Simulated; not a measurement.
## Mo$_{2}$N: a film clamped to a substrate

These are results of DFT r2SCAN, scalar-relativistic, plane waves, PAW, not measurements. Cutoff 500 eV, Γ-centred 18×18×18 k-points, Gaussian smearing of 0.15 eV. No spin polarisation. Energies are free energies at this smearing, counted from the undisturbed cell; pressure is positive in compression.

Zero of the scan (relaxed at this level; it needn't be the usual structure):

```
CELL_PARAMETERS angstrom
1.44029 0.83155 4.99083
-1.44029 0.83155 4.99083
0.00000 -1.66310 4.99083
ATOMIC_POSITIONS crystal
Mo 0.24283 0.24283 0.24283
Mo 0.75717 0.75717 0.75717
N 0.00000 0.00000 0.00000
```

The cell (3 atoms, V0 = 35.86 Å³) is strained by p along both x and y and by q along z, fractional coordinates fixed. τp = (1/V0) ∂E/∂p = (σxx + σyy)(1 + p)(1 + q) and τq = (1/V0) ∂E/∂q = σzz(1 + p)², with tension positive.

```
     p q  ΔE (meV/atom)  τp (GPa)  τq (GPa)
 0.000   0.000           0.00     -0.03     -0.01
-0.050   0.000         161.20    -92.24    -26.91
 0.050   0.000         120.39     59.78     21.37
 0.000  -0.050          53.91    -27.47    -29.93
 0.000   0.050          46.93     20.44     23.98
```

Get the second derivatives of the energy density.

Central differences give A = ∂τp/∂p = 1520 GPa (C11 + C22 + 2 C12), C = ∂τq/∂q = 539 GPa (C33) and the cross term B = ∂τq/∂p = 483 GPa (C13 + C23); ∂τp/∂q = 479 GPa must equal B, and any difference shows higher-order terms. Steps this large leave an error of some per cent of A or C in all of these, which can swamp a small B. The ions are clamped.

A film of this crystal grows with z along the normal on a substrate that imposes p. How does its thickness respond, and what does the misfit cost?

Count p and q from the stress-free cell. A free surface needs τq = 0, so q = −(B/C) p = -0.90 p. The energy density left is (A − B²/C) p²/2 = M p², with the biaxial modulus M = 544 GPa; a misfit of 1 % costs 4.06 meV/atom, against 5.67 meV/atom if the thickness were held.

Forces appear on the atoms along this scan, and letting them relax would lower the energy and soften the response. In a metal these slopes depend on the k mesh and the smearing.

The film thins under in-plane tension, but by much less than constant volume would require, so its volume still grows. This Poisson response lowers the cost of a 1 % misfit from 5.67 to 4.06 meV/atom. In the cell, nitrogen fills only every other interlayer between the molybdenum planes, yet the crystal does not respond like a weakly bonded layered solid. C is large, the cross term is substantial, and A lies close to the isotropic relation, twice C plus B. The probable reason is that metallic Mo–Mo d bonding holds the nitrogen-free interlayers together, while covalent Mo d–N p bonds stiffen the filled ones.

Compression costs more than equal extension along both strain paths, as expected when short-range repulsion rises faster than bonding weakens. A quadratic misfit energy therefore suits small strains and would understate the cost of large in-plane compression. The elastic cost alone does not set a critical thickness, which also depends on the energy of misfit dislocations.

Cost: 14 of the runs behind this (r2SCAN single point; inputs of 3 atoms) needed 17 to 49 s of wall time each (median 19 s), on 1 to 2 threads of Arm Neoverse V2 or Intel Xeon Platinum 8488C (Sapphire Rapids). Launch command of the longest: `dft run input.yaml --threads 1 --pin off --max-ram 2560MiB --backend cpu --events-out ev --progress --plain --runs-dir out`. The hosts were shared, so the times are rough. The program was a development build.
